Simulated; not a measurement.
# Ag3Au: phonon entropy and phonon heat capacity against temperature

Results calculated with an electronic-structure code, not measured. Harmonic vibrational free energy, entropy and heat capacity at constant volume, per atom, from the force constants of a q mesh, imaginary modes left out; plane waves with PAW datasets, Gamma-centred k mesh.

Structure of every row (space group Pm-3m, No. 221):
```
Ag3Au
1.0
      4.1475     0.0000     0.0000
      0.0000     4.1475     0.0000
      0.0000     0.0000     4.1475
Ag Au
3 1
Direct
  0.50000 0.00000 0.50000
  0.00000 0.50000 0.50000
  0.50000 0.50000 0.00000
  0.00000 0.00000 0.00000
```

Settings of every row: functional PBE; dispersion none; spin none; wave cutoff 420 eV; k mesh 10x10x10; occupations fermi dirac; smearing width 0.15 eV; pressure 0 GPa; phonon method linear response; q mesh 2x2x2.

Limits: coarse q mesh; metal sensitive to the k mesh; no spin-orbit coupling, which can matter with elements this heavy; the cell comes from a prototype or a list of computed structures and needn't be the stable phase.

```csv
row,temperature (K),phonon entropy (kB/atom),phonon heat capacity (kB/atom),phonon free energy (meV/atom)
1,200,4.298,2.866,-20
2,300,?,?,?
3,400,6.327,2.966,-113.5
4,500,6.99,2.978,-171
5,600,7.534,2.984,-233.6
6,700,7.994,2.989,-300.6
7,800,8.393,2.991,-371.2
8,900,8.746,2.993,-445.1
9,1000,9.061,2.994,-521.9
```

Question: what phonon entropy and phonon heat capacity should row 2 give?

Worked fit of phonon entropy. Entropy rises as the heat capacity times the change of ln T, so take t = ln(T / 300 K). The shown rows have t = -0.4055, 0.2877, 0.5108, 0.6931, 0.8473, 0.9808, 1.0986, 1.204. Least squares give phonon entropy = 5.4825 + 2.93555 × t + 0.03171 × t² kB/atom; a straight line predicts inner rows, each left out in turn, worse (root mean square 0.0085 against 0.0021 kB/atom). The rows lie off it by 0.001, -0.003, 0.000, 0.002, 0.001, 0.001, 0.000, -0.002. The slope at t = 0, 2.94 kB/atom, estimates the heat capacity at 300 K. The withheld row has t = 0, so the fit gives 5.4825 + 2.93555 × (0) + 0.03171 × (0)² = 5.482 kB/atom.

The calculation gave 5.477 kB/atom. The fit lies 0.005 kB/atom (0.1 % of the column's range) above it; its largest miss of a shown row is 0.003 kB/atom.

Worked fit of phonon heat capacity. At high temperature a harmonic heat capacity falls short of its limit by a term in 1/T², so take t = (100 K / T)². The shown rows have t = 0.25, 0.0625, 0.04, 0.02778, 0.02041, 0.01562, 0.01235, 0.01. Their means are 0.054832 and 2.9701 kB/atom; the sums about the means are S_tt = 0.04564 and S_ty = -0.02436, whose ratio is the slope. Least squares give phonon heat capacity = 2.9994 − 0.5337 × t kB/atom. The rows lie off it by 0.000, 0.000, 0.000, -0.001, 0.000, 0.000, 0.000, 0.000. The constant, 2.9994 kB/atom, is to be held against the harmonic limit of 3 k_B an atom. The withheld row has t = 0.11111, so the fit gives 2.9994 − 0.5337 × (0.11111) = 2.940 kB/atom.

The calculation gave 2.939 kB/atom. The fit lies 0.001 kB/atom (0.78 % of the column's range) above it, one unit of the last digit.

The other values of row 2: phonon free energy -62.5 meV/atom.

Time and hardware: the PBE phonon run behind this took 11 min of wall time on 2 threads of AMD EPYC 7R43 (Zen 3), with a peak memory of 1.8 GiB. Command: `dft run input.yaml --threads 2 --pin off --max-ram 6144MiB --backend cpu --events-out ev --progress --plain --runs-dir out`. The host was shared with other jobs. The program was a development build.
